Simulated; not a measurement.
# CrB under pressure

Method: DFT r2SCAN, scalar-relativistic, plane waves, PAW. Settings: 500 eV cutoff, 16×16×14 k-mesh, Gaussian smearing of 0.10 eV, no spin polarisation.

The relaxed crystal:

```
Cr B
1.0
     1.45197   -3.89762    0.00000
     1.45197    3.89762    0.00000
     0.00000    0.00000    2.90106
Cr B
2 2
Direct
  0.85472 0.14528 0.75000
  0.14528 0.85472 0.25000
  0.56503 0.43497 0.75000
  0.43497 0.56503 0.25000
```

Cell and atoms are relaxed at each pressure within the symmetry of the start, at zero temperature, so transitions that lower the symmetry aren't seen. The k-mesh given is that at zero pressure and may differ at others. a, b and c are the lengths of the cell vectors above.

| P (GPa) | V (Å³/atom) | V/V0 | a (Å) | b (Å) | c (Å) |
| --- | --- | --- | --- | --- | --- |
| -3 | 8.29 | 1.010 | 4.172 | 4.172 | 2.910 |
| 0 | 8.21 | 1.000 | 4.159 | 4.159 | 2.901 |
| 3 | 8.13 | 0.991 | 4.147 | 4.147 | 2.893 |
| 8 | 8.02 | 0.976 | 4.128 | 4.128 | 2.879 |
| 15 | 7.86 | 0.958 | 4.103 | 4.103 | 2.861 |
| 30 | 7.58 | 0.923 | 4.056 | 4.056 | 2.827 |
| 60 | 7.13 | 0.868 | 3.979 | 3.979 | 2.771 |

Q: What bulk modulus and pressure derivative fit these points?

A: A third-order Birch–Murnaghan fit gives B0 = 319 GPa and B0' = 4.1.

Run times: 7 of the runs behind this (inputs of 4 atoms) needed 2.6 to 3.7 min of wall time each (median 3.4 min), on one thread of Arm Neoverse V1 or Arm Neoverse V2. For example: r2SCAN cell relaxation, 3.4 min. The hosts were shared with other jobs. The program was a development build.
